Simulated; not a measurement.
Write the native input for the program that does the following.

```
Task                : single point
Functional          : PBE
Potentials or basis : built-in PAW
Cutoff              : 420 eV (not typed: the program's choice for these potentials)
k mesh              : 9 × 9 × 9
Occupations         : gaussian, width 0.023 eV
Spin                : no spin polarisation
```

AlAs:

```
As Al
1.0
     0.00000    2.64846    2.64846
     2.64846    0.00000    2.64846
     2.64846    2.64846    0.00000
As Al
1 1
Cartesian
  0.0000 0.0000 0.0000
  2.6485 2.6485 2.6485
```

Measurements of this composition are mostly on another form, of space group No. 216.

One way to write it, as run:

input.yaml

```yaml
crystal:
  lattice:
    - [0.0, 2.648456, 2.648456]
    - [2.648456, 0.0, 2.648456]
    - [2.648456, 2.648456, 0.0]
  atoms:
    - { symbol: As, position: [0.0, 0.0, 0.0] }
    - { symbol: Al, position: [0.5, 0.5, 0.5] }
hamiltonian:
  xc: pbe
  pseudopotentials: { kind: paw }
kpoints:
  mp_grid: { grid: [9, 9, 9] }
scf:
  occupations: { method: gaussian, width: 0.023 }
output:
  forces: true
  stress: true
  eigenvalues: true
  write_density: true
  write_potential: true
  elf: true
  volumetric_format: npy
```

Potentials or basis: built-in PAW.

Run with:

```bash
$ dft run input.yaml --threads 2 --pin off --max-ram 5632MiB --backend cpu --events-out ev --progress --plain --runs-dir out
```

It gave:

| Property | Result |
| --- | --- |
| Pressure | 0.0 GPa |
| Band gap on the k mesh | none (metal or under the smearing width) |

Wall time 0.83 s on 2 threads of Arm Neoverse V2, with other jobs on the host, peak memory 0.29 GiB.
